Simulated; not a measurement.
# Relaxing MnGaGe

Method: DFT PBE, scalar-relativistic, plane waves, PAW.

The start is a database structure of MnGaGe, space group P4/nmm (No. 129).

The final relaxation ran on this input, with the default PAW datasets:

```yaml
crystal:
  lattice:
    - [3.945957, 0.0, 0.0]
    - [0.0, 3.945957, 0.0]
    - [0.0, 0.0, 5.910882]
  atoms:
    - { symbol: Mn, position: [0.0, 0.0, 0.0], spin: 2.4 }
    - { symbol: Mn, position: [0.5, 0.5, 0.0], spin: 2.4 }
    - { symbol: Ga, position: [0.0, 0.5, 0.703773] }
    - { symbol: Ga, position: [0.5, 0.0, 0.296227] }
    - { symbol: Ge, position: [0.0, 0.5, 0.280947] }
    - { symbol: Ge, position: [0.5, 0.0, 0.719053] }
basis:
  ecutwfc: 420
kpoints:
  mp_grid: { grid: [10, 10, 6] }
hamiltonian:
  xc: pbe
scf:
  occupations: { method: gaussian, width: 0.1 }
output:
  forces: true
  stress: true
  eigenvalues: true
  populations: true
  write_density: true
  write_potential: true
  elf: true
  volumetric_format: npy
magnetization:
  spin_polarized: true
relax:
  adjacent_minimum: "off"
  f_tol: 0.01
  max_steps: 80
  cell: { stress_tol: 0.05 }
```

Launched as:

```bash
dft run input.yaml --threads 1 --pin off --max-ram 2560MiB --backend cpu --events-out ev --progress --plain --runs-dir out
```

Time: 6.5 min on 1 thread of Arm Neoverse V1, with other jobs on the host, peak memory 0.85 GiB.

The program printed at the end:

```
SCF converged after 10 iterations
Magnetization: 4.0768 μB (44.0384 up, 39.9616 down)
Absolute magnetization: 4.6854 μB (∫|ρ↑−ρ↓|, with the PAW one-centre terms)
Spin contamination: 0.1688 ħ² per cell (⟨S²⟩ above its minimum at these occupations)
Per-site moments (μB) at R_I (Å): [(2.091367, 1.057755), (2.091367, 1.057755), (-0.026206, 1.033903), (-0.026206, 1.033903), (-0.057039, 1.033903), (-0.057039, 1.033903)]
Free energy (F): -23954.308924 eV
Harris-Foulkes:  -23954.308924 eV  (|F-HF|=1.09e-11)
Internal energy: -23954.292929 eV  (E = F + TS)
E sigma→0 (E₀):  -23954.300926 eV
Entropy (-TS):   -0.015995 eV (-2.666 meV/atom)
Fermi energy:    13.777278 eV
--- Per-component energies (eV) ---
  E_band       = -646.917606
  E_kinetic    = 1071.683188
  E_local      = -11841.679454  (includes V_loc(G=0)·N_el)
  E_nonlocal   = 2170.700878
  E_hartree    = 5270.795009
  E_xc         = -519.858849
  E_vxc        = -540.638297  (∫ρ·V_xc dr)
  E_paw        = -10619.113136  (= ΣΔE_a)
  E_vpaw       = -2048.573722  (= ΣTr[D̂ρ^β])
  E_aug_tail   = 0.000091  (compensation charges beyond the density's cutoff)
  E_ewald      = -9486.820656
  E_smearing   = -0.015995  (= −TS)
  E_closure    =  0.000000  (closes the sum)
  Σ components = -23954.308924   (vs F -23954.308924, Δ=0.00e0)
--- Forces (eV/Å), atoms counted from 1 ---
  atom   1  Mn     0.00000000     0.00000000     0.00000000
  atom   2  Mn     0.00000000     0.00000000     0.00000000
  atom   3  Ga     0.00000000     0.00000000     0.00160241
  atom   4  Ga     0.00000000     0.00000000    -0.00160241
  atom   5  Ge     0.00000000     0.00000000    -0.00467264
  atom   6  Ge     0.00000000     0.00000000     0.00467264
  max |Σ_I F_I| component: 3.47e-18 eV/Å
--- Stress (GPa, compression-positive) ---
        0.021943       0.000000       0.000000
        0.000000       0.021943       0.000000
        0.000000       0.000000      -0.017189
  P = ⅓ Tr σ = 0.0089 GPa (0.089 kbar)
  k-point 0 ↑: bands = ["-66.5644", "-66.5404", "-35.4054", "-35.4054", "-35.2924", "-35.2924", "-35.2868", "-35.2597", "-10.9600", "-10.9547", "-10.9524", "-10.9480", "-10.9176", "-10.9176", "-10.9108", "-10.9108", "-10.9081", "-10.9034", "-1.3812", "-1.3582", "-1.3321", "-1.3269", "-1.3062", "-1.3045", "-1.3045", "-1.2822", "-1.2783", "-1.2783", "1.2829", "4.4836", "7.1412", "7.8959", "9.9606", "9.9606", "10.8344", "10.9469", "10.9469", "11.1761", "11.8608", "12.1020", "12.2099", "12.2099", "12.6543", "13.1138", "13.9244", "16.2785", "16.2785", "17.3257", "17.4121", "18.4966", "18.4966", "18.6443", "18.8961", "20.0071"]
  k-point 1 ↑: bands = ["-66.5644", "-66.5403", "-35.4054", "-35.4054", "-35.2924", "-35.2924", "-35.2868", "-35.2597", "-10.9597", "-10.9550", "-10.9522", "-10.9482", "-10.9176", "-10.9176", "-10.9108", "-10.9108", "-10.9078", "-10.9033", "-1.3773", "-1.3567", "-1.3336", "-1.3261", "-1.3070", "-1.3045", "-1.3045", "-1.2843", "-1.2783", "-1.2783", "1.3997", "3.9918", "7.5319", "8.2048", "9.8154", "9.8154", "10.7754", "10.8346", "11.2164", "11.2164", "11.8169", "12.1249", "12.2178", "12.2178", "12.6542", "13.6701", "13.9244", "15.6734", "15.6734", "16.9864", "17.2466", "18.0959", "18.6543", "19.1642", "19.1642", "20.2574"]
  k-point 2 ↑: bands = ["-66.5644", "-66.5403", "-35.4054", "-35.4054", "-35.2924", "-35.2924", "-35.2868", "-35.2597", "-10.9587", "-10.9560", "-10.9517", "-10.9487", "-10.9176", "-10.9176", "-10.9108", "-10.9108", "-10.9073", "-10.9033", "-1.3686", "-1.3528", "-1.3375", "-1.3242", "-1.3089", "-1.3044", "-1.3044", "-1.2893", "-1.2783", "-1.2783", "1.7450", "3.1396", "7.8097", "9.2425", "9.6218", "9.6218", "10.2682", "10.8349", "11.6251", "11.6915", "11.6915", "12.1725", "12.2817", "12.2817", "12.6542", "13.9244", "14.6036", "14.7470", "14.7470", "15.7209", "16.9522", "17.6516", "18.6667", "20.1436", "20.1436", "21.0903"]
  k-point 83 ↓: bands = ["-64.2563", "-64.2563", "-33.1809", "-33.1809", "-33.0263", "-33.0263", "-33.0224", "-33.0224", "-10.9727", "-10.9727", "-10.9561", "-10.9561", "-10.9299", "-10.9299", "-10.9245", "-10.9245", "-10.9153", "-10.9153", "-1.4155", "-1.4155", "-1.3156", "-1.3156", "-1.3003", "-1.3003", "-1.2948", "-1.2948", "-1.2934", "-1.2934", "4.9972", "4.9972", "7.2871", "7.2871", "8.6047", "8.6047", "8.7390", "8.7390", "11.6795", "11.6795", "12.5951", "12.5951", "14.1954", "14.1954", "14.6832", "14.6832", "15.7045", "15.7045", "16.4761", "16.4761", "18.5547", "18.5547", "19.4176", "19.4176", "21.0721", "21.0721"]
--- Relaxed structure (3 steps of the walk, 3 accepted, 1 SCFs on fresh bases) ---
  F+E_penalty+E_count = -23954.30892362 eV   max|allowed force component| = 4.673e-3 eV/Å   (the final SCF, on the basis selected at the relaxed cell)
  cell:  # Å, volume = 91.3144 Å³
    - [3.937981, 0.000000, 0.0]
    - [0.000000, 3.937981, 0.0]
    - [0.0, 0.0, 5.888332]
  atoms:
    - { symbol: Mn, position: [0.000000, 0.000000, 0.000000] }
    - { symbol: Mn, position: [0.5, 0.5, 0.000000] }
    - { symbol: Ga, position: [0.000000, 0.5, 0.704637] }
    - { symbol: Ga, position: [0.5, 0.000000, 0.295363] }
    - { symbol: Ge, position: [0.000000, 0.5, 0.278976] }
    - { symbol: Ge, position: [0.5, 0.000000, 0.721024] }
--- Löwdin populations: 6 sites ---
  site symbol q [e]    m [muB]
     0     Mn     14.4565     2.2174
     1     Mn     14.4565     2.2174
     2     Ga     13.2851    -0.0606
     3     Ga     13.2851    -0.0606
     4     Ge     14.1038    -0.1201
     5     Ge     14.1038    -0.1201
  spilling = 0.003681 (of n_electrons = 84.000000)
```

Total energies depend on the potentials used, so only differences within one code and one set of settings carry meaning.

The result has space group P4/nmm (No. 129). Mn is coordinated by 4 Ge at 2.56 Å, 4 Ga at 2.63 Å and 4 Mn at 2.78 Å; Ga has 1 Ge at 2.51 Å, 4 Mn at 2.63 Å and 4 Ge at 2.79 Å; Ge is coordinated by 1 Ga at 2.51 Å, 4 Mn at 2.56 Å and 4 Ga at 2.79 Å.

Against the elements it lies at -0.10 eV/atom. The zero of energy is the elements' standard structures at the same level; no fitted shifts are applied.

For metals, differences of a few meV/atom aren't resolved.

Symmetry constrained the relaxation, so the result can be a saddle point.